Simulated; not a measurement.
EuS, relaxed from a CuPt-type start to space group Fm-3m (read at 0.02 Å): a workflow

**What was measured.** “The Influence of Yb Doping and Sintering Conditions on the Magnetocaloric and Mechanical Properties of EuS”, 2022, pmc:9457925 reports, for a ceramic of EuS: lattice constant a 5.9691 Å.

“Crystal-field mediated electronic transitions of EuS up to 35 GPa”, 2022, pmc:8786971 reports, for a powder of EuS: band gap 1.72 eV (direct) at 300 K; bulk modulus 61.5 ± 0.5 GPa.

Computed with an electronic-structure code (plane waves, PAW, 420 eV cutoff): PBEsol, scalar-relativistic, collinear spin, Γ-centred 10×10×10 mesh, 0.05 eV Gaussian smearing; PAW files: the program's generated set soft_2.

This is a trial structure: such lanthanide and actinide compounds mostly take the rock-salt structure.

The first cell:

```
Eu S
1.0
     1.53350    0.88536    4.89282
    -1.53350    0.88536    4.89282
     0.00000   -1.77073    4.89282
Eu S
1 1
Direct
  0.50000 0.50000 0.50000
  0.00000 0.00000 0.00000
```

Starting moments (μB, in the order of the atoms): 7.0, 0.0.

The steps in volume:

| run | level | k-mesh | kind | V (Å³/atom) | P (GPa) | E − E(final) (meV/atom) | gap on the mesh (eV) | largest moment (μB) |
| --- | --- | --- | --- | --- | --- | --- | --- | --- |
| 1 | PBEsol | 12×12×12 | cell and atoms relaxed | 23.45 | 0.0 | 0.2 | metal | 6.65 |
| 2 | PBEsol | 10×10×10 | cell and atoms relaxed | 23.49 | 0.0 | 0.0 | metal | 6.66 |

Cell and atoms are those of this level's equilibrium.

The final structure (symmetry read at 0.01 Å). Symmetry: Fm-3m, No. 225, cubic system. The conventional cell has a = 5.728 Å, b = 5.728 Å, c = 5.728 Å, α = 90.00°, β = 90.00°, γ = 90.00°. Around Eu (site symmetry m-3m) lie 6 S at 2.86 Å. Around S (site symmetry m-3m) lie 6 Eu at 2.86 Å. (Neighbours are counted to 15 % beyond the shortest distance.)

- At the final geometry the gap, band path included, is zero (metallic) and the site spin moments are Eu 6.66; S -0.06 μB.
- The equation of state gives B0 = 62 GPa and B0′ = 3.6.
- Against the elements' standard states, run alike and uncorrected, the formation energy is -2.27 eV/atom.
- The runs in the table took roughly 13 core-minutes.

**What lies behind the numbers.**

Formal charges Eu²⁺, S²⁻ leave Eu²⁺ with an open 4f⁷ shell. Exchange should fill one spin channel of a half-filled shell and leave an insulator, so a metal points to the functional or the structure. The run still finds no gap: within 0.1 eV of the Fermi level the projected states are 82 % Eu 4f, 12 % Eu 5d.

Hund's first rule gives Eu²⁺ with 7 f electrons 7 unpaired spins, a spin moment of 7 μB; the run has 6.66 μB on Eu (atomic spheres) and 6.81 f electrons on orthogonalised orbitals. The moment is close to the ion's, so in this run the shell is localised and nearly fully polarised.

**Against experiment.** Against the measured lattice constant a of EuS, 5.9691 Å (ceramic; “The Influence of Yb Doping and Sintering Conditions on the Magnetocaloric and Mechanical Properties of EuS”, 2022, pmc:9457925), the calculated 5.728 Å is off by -4.0 %. The calculation is for a static lattice, without zero-point motion or thermal expansion, which are too small to cover a miss of this size. A measured gap of EuS is 1.72 eV (direct; 300 K; powder; “Crystal-field mediated electronic transitions of EuS up to 35 GPa”, 2022, pmc:8786971); the calculated 0.00 eV misses it by -1.72 eV. So large a miss can be the level of theory's own, or it may mean another phase, state or a wrong row. Kohn–Sham gaps of semilocal functionals mostly fall below measured ones. Spin–orbit coupling is left out here. Temperature and excitons aren't in the calculation. Measured bulk modulus of EuS: 61.5 GPa (quoted in “Crystal-field mediated electronic transitions of EuS up to 35 GPa”, 2022, pmc:8786971). This calculation gives 62 GPa (+1.1 %).

Without a U the 4f levels of Eu lie too near the Fermi level, so their share of the states there, and what hangs on it, is overstated. These numbers lack spin–orbit coupling. The run wasn't fully tested for a lower electronic state. Site moments are of spin, integrated over atomic spheres. Only parallel moments were tried, so the real magnetic order may be another.
